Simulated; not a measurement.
# InPt3: properties at the relaxed cell

The task here is to estimate one member of a computed series from the others.

Computed with an electronic-structure code (DFT PBEsol, scalar-relativistic, plane waves, PAW, unless a step's input says otherwise).

1 further run of the same task is left out (set aside as unsound or not needed).

## Starting point

Symmetry: Pm-3m, No. 221, cubic system. The conventional cell has a = 3.993 Å, b = 3.993 Å, c = 3.993 Å, α = 90.00°, β = 90.00°, γ = 90.00°. In (site symmetry m-3m) is surrounded by 12 Pt at 2.82 Å. Around Pt (site symmetry 4/mmm) lie 4 In at 2.82 Å and 8 Pt at 2.82 Å.

As a file:

```xyz
4
Lattice="3.9929 0.0000 0.0000 0.0000 3.9929 0.0000 0.0000 0.0000 3.9929" Properties=species:S:1:pos:R:3 pbc="T T T"
In    0.0000    0.0000    0.0000
Pt    1.9964    1.9964    0.0000
Pt    0.0000    1.9964    1.9964
Pt    1.9964    0.0000    1.9964
```

It is the result of an earlier relaxation at this level (volume 15.91 Å³/atom; gap on the mesh: none (metal)).

Set-up of the first run:

input.yaml reads:

```yaml
crystal:
  lattice:
    - [3.9928636866, 0.0, 0.0]
    - [0.0, 3.9928636866, 0.0]
    - [0.0, 0.0, 3.9928636866]
  atoms:
    - { symbol: In, position: [0.0, 0.0, 0.0] }
    - { symbol: Pt, position: [0.5, 0.5, 0.0] }
    - { symbol: Pt, position: [0.0, 0.5, 0.5] }
    - { symbol: Pt, position: [0.5, 0.0, 0.5] }
basis:
  ecutwfc: 420
kpoints:
  mp_grid: { grid: [10, 10, 10] }
  band_path:
    path:
      - [[0.0, 0.0, 0.0], [0.0, 0.5, 0.0], [0.5, 0.5, 0.0], [0.0, 0.0, 0.0], [0.5, 0.5, 0.5], [0.0, 0.5, 0.0]]
      - [[0.5, 0.5, 0.5], [0.5, 0.5, 0.0]]
    npoints: 14
hamiltonian:
  xc: pbesol
scf:
  occupations: { method: gaussian, width: 0.1 }
  n_extra_bands: 10
output:
  forces: true
  stress: true
  eigenvalues: true
  populations: true
  dos: { projected: true, de: 0.02, nscf_kmesh: { grid: [15, 15, 15] } }
  bader: true
  write_density: true
  write_potential: true
  elf: true
  volumetric_format: npy
```

Run with:

```console
dft run input.yaml --threads 1 --pin off --max-ram 2560MiB --backend cpu --events-out ev --progress --plain --runs-dir out
```

Steps of the session up to this table: Electronic structure at the relaxed geometry; Point at V/V0 = 0.97; Volume × 1.03; Volume × 0.94; The cell scaled to 1.06 of its volume.

One table of the session follows, with a row left open; its other results are not shown here.

It belongs to the step «Fit of the equation of state». 

| volume (Å³/atom) | energy above the lowest point (meV/atom) | pressure (GPa) |
| --- | --- | --- |
| 14.960 | 46.3 | 16.65 |
| 15.437 | 10.8 | 7.53 |
| 15.915 | 0.0 | -0.02 |
| 16.392 | ? | ? |
| 16.869 | 36.4 | -11.39 |

Q: Estimate the row for volume (Å³/atom) = 16.392 from the others.

Worked estimate for «energy above the lowest point (meV/atom)». A straight line through the neighbours (15.915, 0.0) and (16.869, 36.4) gives 0.0 + (36.4 − 0.0) × (16.392 − 15.915) / (16.869 − 15.915) = 18.2; a parabola fitted to 3 rows on both sides gives 8.5.

The run gave: energy above the lowest point (meV/atom): 9.7; pressure (GPa): -6.25. In «energy above the lowest point (meV/atom)» the line misses by +8.5 and the parabola by -1.2.

Run times: 5 of the runs behind this (PBEsol single point; inputs of 4 atoms) took 6.7 to 44 s of wall time each (median 8 s), on one thread of Arm Neoverse V2. The hosts were shared, so the times are rough. The program was a development build.
